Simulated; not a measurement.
A plane-wave DFT run (scalar-relativistic PAW potentials unless the input names others): input and command.

```yaml
crystal:
  lattice:
    - [11.1, 0.0, 0.0]
    - [0.0, 9.3, 0.0]
    - [0.0, 0.0, 4.1948891616]
  atoms:
    - { symbol: HFx, position: [0.405998937, 0.5, 0.0], spin: 1.5 }
    - { symbol: "N", position: [0.4160563374, 0.5, 0.5], spin: 0.5 }
    - { symbol: "N", position: [0.5839436626, 0.5, 0.0], spin: 0.5 }
    - { symbol: Hf, position: [0.594001063, 0.5, 0.5], spin: 1.5 }
basis:
  ecutwfc: 420
kpoints:
  mp_grid: { grid: [1, 1, 16] }
hamiltonian:
  xc: pbe
scf:
  occupations: { method: gaussian, width: 0.05 }
  max_iter: 50
output:
  forces: true
  eigenvalues: true
  stress: true
magnetization:
  spin_polarized: true
```

```bash
dft run input.yaml --threads 2 --pin off --max-ram 5120MiB --backend cpu --events-out ev --progress --plain --runs-dir out
```

Question: Will this input run?

Answer: The program refuses it, because of an unknown element (crystal.atoms[0].symbol: "Hf" → "HFx"). With the sound run's settings it is accepted.

Abridged log:
```
Error: YAML parse error: error: line 7 column 17: `HFx` is not an element symbol (H … Og, case-exact)
 --> <input>:7:17
  |
5 |     - [0.0, 0.0, 4.1948891616]
6 |   atoms:
7 |     - { symbol: HFx, position: [0.405998937, 0.5, 0.0], spin: 1.5 }
  |                 ^ `HFx` is not an element symbol (H … Og, case-exact)
8 |     - { symbol: "N", position: [0.4160563374, 0.5, 0.5], spin: 0.5 }
9 |     - { symbol: "N", position: [0.5839436626, 0.5, 0.0], spin: 0.5 }
  |
```